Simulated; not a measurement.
Runs of the program on SiO2 (Cristobalite). Symmetry: P4_12_12, No. 92, tetragonal system. Conventional cell: a = 4.982 Å, b = 4.982 Å, c = 6.963 Å, α = 90.00°, β = 90.00°, γ = 90.00°. Si (site symmetry 2) has 4 O at 1.60 to 1.61 Å as nearest neighbours. O (site symmetry 1) has 2 Si at 1.60 to 1.61 Å as nearest neighbours.

```csv
task,level,cell,points for each segment of the path,gap on the mesh (eV),pressure (GPa),relaxed volume (Å³/atom),largest force (eV/Å)
relaxation of cell and atoms,PBE+D3(BJ)+ATM,relaxed,-,5.64,0.0,14.02,-
relaxation of cell and atoms,revPBE+D3(BJ),relaxed,-,5.84,0.0,(a),-
relaxation of cell and atoms,PBE+D3(BJ),relaxed,-,5.65,0.0,(c),-
relaxation of cell and atoms,PBE,relaxed,-,5.51,0.0,15.28,-
band structure,BLYP,as given,10,5.78,(b),-,0.41
relaxation of cell and atoms,revPBE,relaxed,-,5.62,0.0,15.77,-
relaxation of cell and atoms,PBE+D4,relaxed,-,5.66,0.0,13.77,-
single point,PBE,as given,-,5.76,6.3,-,0.41
```

Alike in all rows: potentials or basis built-in PAW; no spin polarisation; k mesh 6 × 6 × 4; cutoff (eV) 420; smearing fermi-dirac 0.05 eV.

Question: Fill in the values left out.

Answer: (a) 13.30; (b) 7.5; (c) 13.92.

Caveats: the plane-wave basis is chosen anew once the cell has moved, so the energies of steps on either side of that aren't comparable (some runs); the potentials were made for another functional, which shifts forces and pressure (some runs); the PAW data sets come from PBE, with cores solved anew for the run's functional, which leaves a small shift of forces and pressure (some runs); the cell was measured hot, at 340 K (some runs).

A k mesh can miss the band edges.

Not every run made on this cell is shown here.

Cost: 8 timed runs behind this (inputs of 12 atoms) took 5.7 s to 2.1 min of wall time each (median 61 s), on 4 threads of various AMD EPYC and Arm Neoverse processors. Of these: PBE single point, 5.7 s; BLYP band structure, 24 s; revPBE cell relaxation, 56 s; PBE cell relaxation, 78 s; PBE+D4 cell relaxation, 79 s; revPBE+D3(BJ) cell relaxation, 2.1 min. Each time covers all that its run computed. The hosts were shared, and the program was a development build.
